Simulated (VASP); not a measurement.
A run of VASP 6.6.1 is set up as follows.

The input INCAR:

```
PREC = Accurate
ENCUT = 600
EDIFF = 1E-6
ISMEAR = -1
SIGMA = 0.05
LREAL = False
LASPH = True
NELM = 100
ALGO = Normal
ISIF = 3
LWAVE = False
LCHARG = False
GGA = RP
IVDW = 13
IBRION = 2
NSW = 40
EDIFFG = -0.005
```

File KPOINTS:

```
regular mesh
0
Gamma
  7 7 4
```

Contents of POSCAR:

```
InAs
1.0
    4.3113997005      0.0000000000      0.0000000000
   -2.1556998503      3.7337816665      0.0000000000
    0.0000000000      0.0000000000      7.0887855800
In As
2 2
Direct
    0.3333333333      0.6666666667      0.0005881400
    0.6666666667      0.3333333333      0.5005881400
    0.3333333333      0.6666666667      0.3749118600
    0.6666666667      0.3333333333      0.8749118600
```

Potentials or basis: VASP PAW PBE potentials, release 64 (In_d, As).

The run is started by

```bash
$ cat potpaw_PBE.64/In_d/POTCAR potpaw_PBE.64/As/POTCAR > POTCAR
$ mpirun -np 1 vasp_std > vasp.out
```

**Question.** What does it give for the band gap on the k mesh?

**Answer.** None (metal or under the smearing width).

**Question.** Predict the space group after relaxing (to 0.05 Å).

**Answer.** P6_3mc (No. 186).

**Question.** Predict the relaxed volume.

**Answer.** 28.48 Å³/atom.

**Question.** What does it give for the dispersion energy per atom?

**Answer.** -0.589 eV.

Final structure:
```
CELL_PARAMETERS angstrom
4.30963 0.00000 0.00000
-2.15482 3.73225 0.00000
0.00000 0.00000 7.08178
ATOMIC_POSITIONS crystal
In 0.33333 0.66667 0.00065
In 0.66667 0.33333 0.50065
As 0.33333 0.66667 0.37485
As 0.66667 0.33333 0.87485
```

Caveat: the PAW data sets were made with another functional, which shifts forces and pressure a little; pairwise dispersion overbinds metals, which lowers pressure and volume; this crystal is a semiconductor, whose small gap the functional closes, so the metal is an error of the method.

Timing: the RPBE+D4 cell relaxation behind this (4 atoms in its input) needed 1.7 min of wall time on one MPI rank of AMD EPYC 9R45 (Zen 5). The host was shared, so the time is rough.
